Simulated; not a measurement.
Runs of the program on TiIN. It takes space group Pmmn (No. 59, orthorhombic). The conventional cell has a = 3.515 Å, b = 3.941 Å, c = 8.955 Å, α = 90.00°, β = 90.00°, γ = 90.00°. Around I (site symmetry mm2) lie 2 Ti at 2.74 Å and 1 N at 3.09 Å. Ti (site symmetry mm2) is surrounded by 4 N at 2.01 to 2.02 Å. Around N (site symmetry mm2) lie 4 Ti at 2.01 to 2.02 Å.

```tsv
task	level	cell	target pressure (GPa)	gap on the mesh (eV)	pressure (GPa)
relaxation of cell and atoms	PBEsol	relaxed to 5 GPa	5	0.15	5.0
relaxation of cell and atoms	PBEsol	relaxed to 10 GPa	10	0.16	10.0
relaxation of cell and atoms	PBEsol	relaxed to 2 GPa	2	0.16	2.0
relaxation of cell and atoms	PBEsol	relaxed to 20 GPa	20	0.21	20.0
relaxation of cell and atoms	PBEsol	relaxed to 30 GPa	30	0.26	30.0
single point	PBE	as given	-	(a)	3.9
relaxation of cell and atoms	PBEsol	relaxed	-	(b)	0.0
```

Alike in all rows: potentials or basis built-in PAW; no spin polarisation; k mesh 6 × 5 × 3; cutoff (eV) 420; smearing fermi-dirac 0.05 eV.

Q: Fill in the values left out.

A: (a) 0.08; (b) 0.19.

Caveats: odd divisions of the mesh miss points on the zone boundary, where band edges often lie, so the gap on the mesh can be too wide; spin-orbit coupling is left out, which moves the levels of the heavy elements; this functional lacks dispersion, which binds the layers, so the pressure and a relaxed spacing across them are unreliable; the plane-wave basis is chosen anew once the cell has moved, so the energies of steps on either side of that aren't comparable (some runs); the PAW data sets come from PBE, with cores solved anew for the run's functional, which leaves a small shift of forces and pressure (some runs).

A k mesh can miss the band edges, and the runs leave out spin-orbit coupling on I.

Wall times with 6 atoms in the input: PBE single point, 3.9 s; PBEsol cell relaxation (6 runs), 29 to 45 s each. They ran on 2 threads of Arm Neoverse V2. Launch command: `dft run input.yaml --threads 2 --pin off --max-ram 5632MiB --backend cpu --events-out ev --progress --plain --runs-dir out`. This isn't a like-for-like benchmark. The hosts were shared, and the program was a development build.
